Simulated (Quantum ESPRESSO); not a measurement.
## SiC (Moissanite 3C): zone-centre phonons and dielectric response under several settings

```
Si C
1.0
     0.00000    2.17900    2.17900
     2.17900    0.00000    2.17900
     2.17900    2.17900    0.00000
Si C
1 1
Direct
  0.00000 0.00000 0.00000
  0.75000 0.75000 0.75000
```

All runs used Quantum ESPRESSO 7.5; k mesh 6 × 6 × 6, shifted; relaxed cell; no spin polarisation; cutoff 612 eV; occupations smeared at first, fixed for the response.

```tsv
level	potentials	volume (Å³/atom)	lowest optical mode without the field (cm⁻¹)	highest mode with the field (cm⁻¹)	ε∞ (mean)	ε0 (mean)	Born charge of atom 1 (e)
LDA	GBRV 1.5 LDA	?	?	?	?	?	?
PBE	GBRV 1.5 PBE	10.49	776	946	6.99	10.4	2.71
revPBE	GBRV 1.5 PBE	10.53	773	944	6.96	10.4	2.71
BLYP	GBRV 1.5 PBE	10.78	756	926	6.80	10.2	2.67
WC	GBRV 1.5 PBE	10.39	785	954	7.07	10.4	2.71
vdW-DF-cx	GBRV 1.5 PBE	10.41	785	954	7.02	10.4	2.71
```

Problem. What stands in the row left open?

Solution. Volume 10.14 Å³/atom; lowest optical mode without the field 798 cm⁻¹; highest mode with the field 974 cm⁻¹; ε∞ 6.92; ε0 10.3; Born charge of atom 1 2.73 e.

Caveats: the potentials were made for another functional, which shifts forces and pressure (some runs); before the sum rule the acoustic modes lie tens of cm⁻¹ from zero, a sign that the density grid also shifts the optical modes (some runs).

Wall time of the runs: WC phonon run, 53 s; LDA phonon run, 54 s; PBE phonon run, 55 s; revPBE phonon run, 58 s; BLYP phonon run, 59 s; vdW-DF-cx phonon run, 4.8 min. They ran on one thread of Arm Neoverse V2. The times give a sense of scale, and aren't a controlled comparison. The hosts were shared with other jobs, which can slow a run.
